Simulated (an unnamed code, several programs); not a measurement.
A 5-atom cell of SrMg₂Sb₂ started from a crystallographic database, relaxed with PBE in the unnamed code (plane waves, PAW): space group P-3m1 (No. 164), trigonal; conventional cell a = 4.748 Å, c = 7.876 Å, 30.75 Å³ an atom. Sr is surrounded by 6 Sb at 3.40 Å; Mg is surrounded by 4 Sb at 2.89–2.92 Å; Sb is surrounded by 4 Mg at 2.89–2.92 Å and 3 Sr at 3.40 Å. The cell was then scaled with its shape and fractional coordinates held, which makes it stiffer than a relaxed compression. The values are computed, spin-unpolarised, and not measurements.

```
V (Å³/atom)  E (meV/atom)
     28.906         15.23
     29.829          3.63
     30.751          0.00
     32.596         12.25
```

Q: Pass a cubic E = c₀ + c₁u + c₂u² + c₃u³, with u = V − 30.520 Å³, through these points.

A: c₀ = 0.22, c₁ = -1.920, c₂ = 4.197, c₃ = -0.2318 (meV and Å³).

Q: Where is the minimum, and what bulk modulus follows?

A: dE/du = 0 at u = +0.233, so V₀ = 30.75 Å³. B = V₀ d²E/dV² = 30.75 × (2c₂ + 6c₃u) = 30.75 × 8.070 = 248 meV/Å³, and 1 meV/Å³ is 0.16022 GPa: 40 GPa. A third-order Birch-Murnaghan fit to all five points gives 30.76 Å³ and 39 GPa.

Q: Predict the energy and the pressure at the withheld volume, 31.674 Å³.

A: With u = +1.154: E ≈ 3.24 meV and P = −dE/dV ≈ -1.10 GPa. The run gives 3.20 meV and, from its stress, -1.09 GPa.

Time and hardware: 5 of the runs behind this (PBE single point; inputs of 5 atoms) took 3.4 to 4 s of wall time each (median 3.9 s), on 2 threads of Arm Neoverse V2. Launch command: `dft run input.yaml --threads 2 --pin off --max-ram 3686MiB --backend cpu --events-out ev --progress --plain --runs-dir out`. The hosts were shared, so the times are rough. The unnamed code was a development build.
